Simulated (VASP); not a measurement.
Runs of VASP 6.6.1 on LuCuS2. Symmetry: P3m1, No. 156, trigonal system. Conventional cell: a = 3.830 Å, b = 3.830 Å, c = 6.066 Å, α = 90.00°, β = 90.00°, γ = 120.00°. Lu (site symmetry 3m) has 6 S at 2.61 to 2.74 Å as nearest neighbours. Cu (site symmetry 3m) is surrounded by 4 S at 2.28 to 2.34 Å. S (site symmetry 3m) has 1 Cu at 2.28 Å and 3 Lu at 2.61 Å as nearest neighbours. Around S (site symmetry 3m) lie 3 Cu at 2.34 Å. The cell comes from a database or a generator and needn't be the stable form of this composition.

```csv
k mesh,mesh quality,gap on the mesh (eV),pressure (GPa),largest force (eV/Å)
5 × 5 × 3,not flagged,1.45,2.5,0.15
7 × 7 × 4,not flagged,1.40,2.4,0.15
4 × 4 × 2,coarse,(a),(b),0.17
2 × 2 × 2,coarse,(c),4.2,0.59
```

Alike in all rows: task single point; level PBE; potentials or basis VASP PAW PBE potentials, release 64 (Lu, Cu, S); no spin polarisation; cell as given; cutoff (eV) 520; smearing gaussian 0.01 eV.

Q: Estimate the missing entries.

A: (a) 1.35; (b) 2.6; (c) 1.34.

Caveats: some runs use coarse meshes; spin-orbit coupling is left out, which moves the levels of the heavy elements; an odd mesh through Γ misses points on the zone boundary, where band edges often lie (some runs).

A k mesh can miss the band edges, and the runs leave out spin-orbit coupling on Lu.

Time and hardware: 4 timed runs behind this (PBE single point; inputs of 4 atoms) took 20 to 81 s of wall time each, on one MPI rank of Intel Xeon Platinum 8488C (Sapphire Rapids). Launch command: `mpirun -np 1 vasp_std > vasp.out`. The hosts were shared with other jobs.
